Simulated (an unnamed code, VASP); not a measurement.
# FeSi2: VASP beside the unnamed code

The input INCAR:

```
SYSTEM = FeSi2
  ALGO = Normal
  EDIFF = 1E-7
  ENCUT = 520
  GGA = PE
  ISIF = 2
  ISMEAR = 0
  LASPH = .TRUE.
  LCHARG = .TRUE.
  LELF = .TRUE.
  LREAL = .FALSE.
  LVHAR = .TRUE.
  LWAVE = .FALSE.
  NBANDS = 15
  NELM = 100
  PREC = Accurate
  SIGMA = 0.1
```

File KPOINTS:

```
k-points
0
G
  13 13 7
  0 0 0
```

POSCAR

```
FeSi2
1.0
    2.7028444333      0.0000000000      0.0000000000
    0.0000000000      2.7028444333      0.0000000000
    0.0000000000      0.0000000000      5.1387435890
Fe Si
1 2
Direct
    0.0000000000      0.0000000000      0.0000000000
    0.5000000000      0.5000000000      0.2724008757
    0.5000000000      0.5000000000      0.7275991243
```

Input for the unnamed code:

```yaml
crystal:
  lattice:
    - [2.7028444333, 0.0, 0.0]
    - [0.0, 2.7028444333, 0.0]
    - [0.0, 0.0, 5.138743589]
  atoms:
    - { symbol: Fe, position: [0.0, 0.0, 0.0] }
    - { symbol: Si, position: [0.5, 0.5, 0.2724008757] }
    - { symbol: Si, position: [0.5, 0.5, 0.7275991243] }
basis:
  ecutwfc: 420
kpoints:
  mp_grid: { grid: [13, 13, 7] }
hamiltonian:
  xc: pbe
scf:
  occupations: { method: gaussian, width: 0.1 }
output:
  forces: true
  stress: true
  eigenvalues: true
```

Alike in both runs: task single point; functional PBE; k mesh 13 × 13 × 7; occupations gaussian, width 0.1 eV; no spin polarisation.

|  | VASP | unnamed code |
| --- | --- | --- |
| version | VASP 6.6.1 | unnamed code |
| potentials or method | VASP PAW PBE potentials, release 64 (Fe, Si) | scalar-relativistic, plane waves, PAW |
| plane-wave cutoff (eV) | 520 | 420 |
| valence electrons in the cell | 16 | 24 |

VASP gave:

```
gap on the k mesh at the Fermi level (eV) : none
pressure (GPa)                            : 0.1
rms of the force components (eV/Å)        : 0.003
```

**Question.** What did the unnamed code give for the same quantities?

**Answer.** gap on the k mesh at the Fermi level (eV): none; pressure (GPa): 0.0; rms of the force components (eV/Å): 0.003.

Atom by atom the forces differ by 0.007 eV/Å (rms over components). A gap of «none» marks a metal or a gap that the smearing closes. With one functional, cell and mesh, what is left measures potentials, basis and numerics. The two sets of potentials don't hold the same shells in valence.

Spin polarisation is off, so any magnetic state and its effect on volume and gap are missing.
